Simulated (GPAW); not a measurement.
Write an ASE script for GPAW 26.7.0 that does the following.

- Task: single point
- Functional: PBE
- Potentials or basis: GPAW PAW data sets (gpaw-data 1.2.1)
- Cutoff: 600 eV
- Basis: pw
- k mesh: 8 × 8 × 8
- Occupations: gaussian, width 0.02 eV
- Spin: no spin polarisation
- Maxiter: 150

The structure of YSe lies in POSCAR:

```
YSe
1.0
    0.0000000000      2.8515000000      2.8515000000
    2.8515000000      0.0000000000      2.8515000000
    2.8515000000      2.8515000000      0.0000000000
Y Se
1 1
Direct
    0.5000000000      0.5000000000      0.5000000000
    0.0000000000      0.0000000000      0.0000000000
```

One way to write it, as run:

run.py

```python
from ase.dft.bandgap import bandgap
from ase.io import read, write
from ase.units import GPa
from gpaw import GPAW, PW

atoms = read('POSCAR')

calc = GPAW(mode=PW(600),
            xc='PBE',
            kpts={'size': (8, 8, 8), 'gamma': True},
            occupations={'name': 'methfessel-paxton', 'order': 0, 'width': 0.02},
            nbands=19,
            convergence={'density': 1e-05, 'energy': 1e-05},
            maxiter=150,
            txt='gpaw.txt')
atoms.calc = calc
energy = atoms.get_potential_energy()
forces = atoms.get_forces()
stress = atoms.get_stress()
calc.write('gs.gpw')
write('result.traj', atoms)
print(f'Energy: {energy:.6f} eV')
print('Forces (eV/A):')
print(forces.round(4))
print('Stress (GPa):', (stress / GPa).round(3))
print('Fermi level:', round(calc.get_fermi_level(), 4), 'eV')
print(f'Gap: {bandgap(calc)[0]:.4f} eV, direct: {bandgap(calc, direct=True)[0]:.4f} eV')
```

Potentials or basis: GPAW PAW data sets (gpaw-data 1.2.1), pw.

Launch:

```console
$ OMP_NUM_THREADS=1 python run.py
```

It gave:

| Quantity | Value |
| --- | --- |
| Pressure | 2.8 GPa |
| Band gap on the k mesh | none (metal or under the smearing width) |

Run time: 17 s on 1 thread of Arm Neoverse V1 (shared host), peak memory 0.16 GiB.
